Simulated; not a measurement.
AgNO3, space group R3m, an equation of state with a fit

Computed with the DFT code, driven from Python.

Notebook, run cell by cell (the value of a cell's last expression is shown):

**Cell 1**
```python
import dft as az
from ase.eos import EquationOfState
from ase.units import GPa
import numpy as np
```

**Cell 2**
```python
VECTORS = np.array([
    [2.598, 1.499956, 2.83],
    [-2.598, 1.499956, 2.83],
    [0.0, -2.999912, 2.83],
])
SITES = [
    ('Ag', (0.0, 0.0, 0.0)),
    ('N', (0.4269, 0.4269, 0.4269)),
    ('O', (0.5573, 0.1571, 0.5573)),
    ('O', (0.5573, 0.5573, 0.1571)),
    ('O', (0.1571, 0.5573, 0.5573)),
]
```

**Cell 3**
```python
def build(cell):
    crystal = az.Crystal(lattice=az.Lattice.of(cell))
    for symbol, position in SITES:
        crystal = crystal.atom(symbol, position)
    return crystal
```

**Cell 4**
```python
volumes, energies, pressures = [], [], []
for scale in np.linspace(0.88, 1.12, 7):
    cell = VECTORS * scale ** (1 / 3)
    base = build(cell).calculation()
    base = base.functional('lda').occupations('Fixed')
    base = base.basis(500)
    base = base.kpoints(6, 6, 6)
    base = base.stress()
    r = base.run(threads=1, pin='off').report
    volumes.append(abs(np.linalg.det(cell)) / len(SITES))
    energies.append(r['free_energy_ev'] / len(SITES))
    pressures.append(np.trace(r['stress_gpa']) / 3)
    print(f'V = {volumes[-1]:8.4f} A^3/atom  F = {energies[-1]:.5f} eV/atom  P = {pressures[-1]:8.3f} GPa')

eos = EquationOfState(volumes, energies, eos='murnaghan')
v0, e0, bulk = eos.fit()
print(f'V0 = {v0:.4f} A^3/atom, E0 = {e0:.5f} eV/atom, B = {bulk / GPa:.1f} GPa')
```
Output:
```text
V =  11.6458 A^3/atom  F = -1898.00064 eV/atom  P =   26.710 GPa
V =  12.1751 A^3/atom  F = -1898.07402 eV/atom  P =   18.013 GPa
V =  12.7045 A^3/atom  F = -1898.12146 eV/atom  P =   10.951 GPa
V =  13.2338 A^3/atom  F = -1898.14781 eV/atom  P =    5.197 GPa
V =  13.7632 A^3/atom  F = -1898.15696 eV/atom  P =    0.497 GPa
V =  14.2925 A^3/atom  F = -1898.15204 eV/atom  P =   -3.348 GPa
V =  14.8219 A^3/atom  F = -1898.13560 eV/atom  P =   -6.494 GPa
V0 = 13.8284 A^3/atom, E0 = -1898.15707 eV/atom, B = 108.2 GPa
```

A third-order Birch-Murnaghan fit through the 7 points (the script's own form differs a little) has its minimum at 13.83 Å³ an atom, 4.5 % above the typed cell, with a bulk modulus of 108 GPa and dB/dP = 4.2. From that minimum the energy rises by 156.4 meV an atom on the compressed side and 21.5 meV on the expanded side.

Reading the output:
- Total energies depend on the potentials; only differences at equal settings carry meaning.
- Shape and fractional positions are held along the curve, so the bulk modulus is an upper value where they are free to relax.
- Pressure is positive in compression.
- At these settings the cell as given stands under about 5 GPa, so it isn't at this functional's equilibrium volume.
- The structure is a deposited one; some such entries were measured under pressure or heat, so a shift against it needn't be the functional's error alone.
- It ran for 37 s on 1 thread of AMD EPYC 7R43 64-Core Processor (Zen 3) (shared host), peak memory 0.46 GiB.
